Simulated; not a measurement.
Nb2O5 (C2), random displacements

Theory: DFT r2SCAN, scalar-relativistic, plane waves, PAW. The runs took a 500 eV cutoff, a Γ-centred 8×8×6 mesh and Gaussian smearing (0.05 eV). No spin polarisation. Energies are free energies at this smearing, counted from the undisturbed cell; pressure is positive in compression.

The starting cell (relaxed at this level; it needn't be the usual structure):

```yaml
crystal:
  lattice:
    - [3.04528, -2.57623, 0.00384]
    - [3.04528, 2.57623, 0.00384]
    - [-2.75228, 0.00000, 5.06375]
  atoms:
    - { symbol: Nb, position: [0.76965, 0.84879, 0.70558] }
    - { symbol: Nb, position: [0.15121, 0.23035, 0.29442] }
    - { symbol: O, position: [0.71828, 0.28172, 0.50000] }
    - { symbol: O, position: [0.20980, 0.63692, 0.64700] }
    - { symbol: O, position: [0.11380, 0.23781, 0.96344] }
    - { symbol: O, position: [0.76219, 0.88620, 0.03656] }
    - { symbol: O, position: [0.36308, 0.79020, 0.35300] }
```

The atoms are displaced (Å, in the unstrained cell):

```
atom ux uy uz
 Nb1   0.641   0.012   0.160
 Nb2  -0.292  -0.176  -0.142
  O3   0.357   0.064   0.062
  O4  -0.674   0.017  -0.139
  O5   0.224   0.234   0.128
  O6   0.065  -0.212  -0.319
  O7  -0.321   0.061   0.250
```

The cell is not strained.

Question: What are the energy change, the stress and the forces?

Answer: ΔE = 1302.6 meV/atom; stress (xx, yy, zz, yz, xz, xy; compression positive) (34.49, 35.29, 41.61, 5.17, 14.71, 6.88) GPa.
```csv
atom,Fx (eV/Å),Fy,Fz
Nb1,-1.03,2.69,-4.68
Nb2,0.99,0.57,0.41
O3,-6.63,-1.10,-3.31
O4,4.64,-4.95,2.27
O5,1.98,-1.46,3.50
O6,-1.33,3.13,0.20
O7,1.39,1.11,1.61
```

Cost: 1 run of about 3.8 core-minutes, on Intel Xeon Processor @ 2.50GHz (Skylake/Cascade Lake) (shared hosts).